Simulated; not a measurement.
This script drives the program, Python API.

The script, `formation_sc3in.py`:
```python
# -*- coding: utf-8 -*-
"""Formation energy of Sc3In from the elements, after relaxing atoms and volume at fixed cell shape."""

from collections import Counter
from dataclasses import dataclass

import dft
import numpy as np


@dataclass(frozen=True)
class Options:
    xc: str = "pbesol"
    cutoff: int = 420
    kspacing: float = 0.14
    occupations: str = "cold"
    smearing_width: float = 0.05


settings = Options()

PHASES = {
    "Sc3In": (
        [(4.53041, 0.0, 0.0), (0.0, 4.53041, 0.0), (0.0, 0.0, 4.53041)],
        [
            ("Sc", (0.5, 0.5, 0.0)),
            ("Sc", (0.5, 0.0, 0.5)),
            ("Sc", (0.0, 0.5, 0.5)),
            ("In", (0.0, 0.0, 0.0)),
        ],
    ),
    "Sc": (
        [(3.309, 0.0, 0.0), (-1.6545, 2.86568, 0.0), (0.0, 0.0, 5.2733)],
        [
            ("Sc", (1 / 3, 2 / 3, 0.25)),
            ("Sc", (2 / 3, 1 / 3, 0.75)),
        ],
    ),
    "In": (
        [(-1.62547, 1.62547, 2.4737), (1.62547, -1.62547, 2.4737), (1.62547, 1.62547, -2.4737)],
        [
            ("In", (0.0, 0.0, 0.0)),
        ],
    ),
}


def build(vectors, sites):
    crystal = dft.Crystal(lattice=dft.Lattice.of(vectors))
    for symbol, position in sites:
        crystal = crystal.atom(symbol, position)
    return crystal


def ground_state(name, crystal):
    calc = (
        crystal.calculation()
        .functional(settings.xc)
        .basis(settings.cutoff)
        .kpoints(spacing=settings.kspacing)  # sampling of the Brillouin zone
        .occupations(settings.occupations, width=settings.smearing_width)  # fractional filling near the Fermi level
        .stress()
    )
    calc = calc.relax(force_tolerance=0.02, fix_cell=["shape"])
    return calc.run(threads=1, backend="cpu")


def counts(outcome):
    return Counter(site.symbol for site in outcome.lattice.sites)

def formation_energy(outcome, mu):
    n = counts(outcome)
    return (outcome.report["energy_sigma0_ev"] - sum(k * mu[element] for element, k in n.items())) / sum(n.values())


def volume_per_atom(outcome):
    return abs(np.linalg.det(outcome.lattice.cell_ang)) / len(outcome.lattice.sites)

phases = {name: build(*cell) for name, cell in PHASES.items()}

done = {name: ground_state(name, crystal) for name, crystal in phases.items()}

# chemical potentials of the elements at zero temperature
references = {"Sc": "Sc", "In": "In"}
mu = {element: done[name].report["energy_sigma0_ev"] / len(done[name].lattice.sites) for element, name in references.items()}

target = done["Sc3In"]
heat = formation_energy(target, mu)
n = counts(target)
print("cell content:", dict(n), " volume", round(volume_per_atom(target), 3), "A^3/atom")
print("formation energy", round(heat, 4), "eV/atom,", round(heat * sum(n.values()), 4), "eV per cell")
print("bound against the elements" if heat < 0 else "unbound against the elements")
```

It is started by `python formation_sc3in.py`. Estimate its wall time and peak memory on 1 thread of Arm Neoverse V1 (shared host).

It took about 84 s, with a peak of 0.62 GiB, for 3 runs of the engine.

Output of `python formation_sc3in.py`:
```text
cell content: {<Element.SC: 'Sc'>: 3, <Element.IN: 'In'>: 1}  volume 22.184 A^3/atom
formation energy -0.3199 eV/atom, -1.2796 eV per cell
bound against the elements
```

What to keep in mind:
- The run is spin-unpolarised.
- Atoms and volume are relaxed with the cell's shape held, which in cells of lower than cubic symmetry can hide stresses and shift volumes.
- The cells come from databases of deposited and of computed structures, and not all need be stable phases.
- The compound is the structure given, not necessarily its lowest; energies are at zero temperature, with no correction for gases. A semilocal functional's error on such energies is often 0.05 to 0.1 eV an atom, and 0.1 to 0.3 eV against gases such as O2 or F2.
